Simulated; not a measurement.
## SnAu: a vibration from a frozen displacement

The calculation used DFT PBEsol, scalar-relativistic, plane waves, PAW. Cutoff 420 eV, Γ-centred 12×12×10 k-points, Gaussian smearing of 0.15 eV. Spin–orbit coupling is left out, which matters for the heavy elements here. No spin polarisation. Energies are free energies at this smearing, counted from the undisturbed cell; pressure is positive in compression.

The undisturbed cell (relaxed at this level; with this scan's settings it stands at -0.1 GPa; it needn't be the usual structure):

```yaml
crystal:
  lattice:
    - [4.33512, 0.00000, 0.00000]
    - [-2.16756, 3.75433, 0.00000]
    - [0.00000, 0.00000, 5.55288]
  atoms:
    - { symbol: Sn, position: [0.33333, 0.66667, 0.25000] }
    - { symbol: Sn, position: [0.66667, 0.33333, 0.75000] }
    - { symbol: Au, position: [0.00000, 0.00000, 0.00000] }
    - { symbol: Au, position: [0.00000, 0.00000, 0.50000] }
```

Every Au atom is moved by x along the Cartesian unit vector (0.000, 0.000, -1.000); the cell and all other atoms stay fixed. The cell's volume is 90.38 Å³; the moved atoms weigh 393.933 u together and the others 237.420 u. Some rows repeat others by symmetry and weren't run.

| x (Å) | ΔE (meV/cell) | total force on the moved atoms along the move (eV/Å) | pressure (GPa) |
| --- | --- | --- | --- |
| -0.1000 | 21.47 | 0.4282 | 0.1020 |
| -0.0875 | 16.45 | 0.3752 | 0.0602 |
| -0.0750 | 12.09 | 0.3220 | 0.0239 |
| -0.0625 | 8.40 | 0.2686 | -0.0069 |
| -0.0500 | 5.38 | 0.2150 | -0.0321 |
| -0.0375 | 3.03 | 0.1614 | -0.0517 |
| -0.0250 | 1.35 | 0.1076 | -0.0657 |
| -0.0125 | 0.34 | 0.0538 | -0.0742 |
| 0.0000 | 0.00 | 0.0000 | -0.0770 |
| 0.0125 | 0.34 | -0.0538 | -0.0742 |
| 0.0250 | 1.35 | -0.1076 | -0.0657 |
| 0.0375 | 3.03 | -0.1614 | -0.0517 |
| 0.0500 | 5.38 | -0.2150 | -0.0321 |
| 0.0625 | 8.40 | -0.2686 | -0.0069 |
| 0.0750 | 12.09 | -0.3220 | 0.0239 |
| 0.0875 | 16.45 | -0.3752 | 0.0602 |
| 0.1000 | 21.47 | -0.4282 | 0.1020 |

Question: What frequency belongs to this motion?

Answer: The force constant is k = −dF/dx = 4.304 eV/Å², from the parabola through x = -0.0125, 0 and 0.0125. In every cell the moved atoms swing against the rest, so the mass is μ = m₁m₂/(m₁ + m₂) = 148.138 u, and ν̃ = 521.5 cm⁻¹ × √(|k|/μ) = 89 cm⁻¹. To first order in x, and within 1 %, the force on every atom lies along the move and, within each of the two groups, in proportion to the atom's mass, so this is itself a mode at the zone centre of this cell.

Question: How far does the harmonic law reach?

Answer: At x = -0.100 Å, kx²/2 = 21.52 meV against the computed 21.47 meV (-0.2 %): the well is still close to harmonic there.

In a metal these slopes depend on the k mesh and the smearing.

Cost: 9 runs of about 4.1 core-minutes in all, on Arm Neoverse V2 (shared hosts).

The Au sublattice sits in a stable, nearly parabolic well against Sn along the hexagonal axis. In this NiAs-type arrangement each Au lies at an inversion centre within an octahedron of Sn, so the move shortens three Au–Sn contacts and lengthens the three opposite. The odd terms in the energy therefore cancel, and what remains beyond the parabola is a very slight softening. The low frequency of 89 cm⁻¹ owes much to the heavy masses on both sides and needn't mean weak bonding.

The pressure rises with displacement in either direction, which means that the mode stiffens on compression and that exciting it favours expansion, as expected when short-range repulsion steepens in a smaller cell. Although the motion is polar by symmetry, the conduction electrons of this metal screen the long-range field, so no splitting into longitudinal and transverse branches of the kind found in polar insulators is expected at the zone centre. The positive curvature speaks for stability against this one displacement only, not against other modes or wavevectors.
